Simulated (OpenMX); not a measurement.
## Si: single point with PBE+D3

Si:

```xyz
2
Lattice="-2.3714 2.3714 1.3293 2.3714 -2.3714 1.3293 2.3714 2.3714 -1.3293" Properties=species:S:1:pos:R:3 pbc="T T T"
Si    0.0000    0.0000    1.3293
Si    2.3714    0.0000    0.6646
```

This isn't the form of Si at room conditions, which is diamond.

- Program: OpenMX 3.8.5
- Task: single point
- Functional: PBE
- Dispersion: D3
- Potentials or basis: OpenMX 2013 PBE set, Si7.0-s2p2d1, grid cutoff 300 Ry
- k mesh: 9 × 9 × 9
- Occupations: fermi-dirac, width 0.05 eV
- Spin: no spin polarisation
- Mixing scheme: rmm-diisk
- SCF threshold: 1e-08 Ha
- Solver: band
- Max SCF cycles: 100

```
Pressure                   : 2.4 GPa
Band gap on the k mesh     : none (metal or under the smearing width)
Dispersion energy per atom : -0.179 eV
```

Levels at points of the mesh, in eV from the Fermi level:
| k point | band 2 | band 3 | band 4 | band 5 | band 6 | band 7 |
| --- | --- | --- | --- | --- | --- | --- |
| (0.00, 0.00, 0.00) | -2.48 | -2.48 | -1.76 | 1.83 | 7.49 | 9.25 |

Wall time 93 s on 1 thread of Intel(R) Xeon(R) Platinum 8488C (Sapphire Rapids), with other jobs on the host, peak memory 0.31 GiB.

Caveat: the basis of atomic orbitals isn't converged, which shifts pressures, moduli and gaps; pairwise dispersion overbinds metals, which lowers pressure and volume.
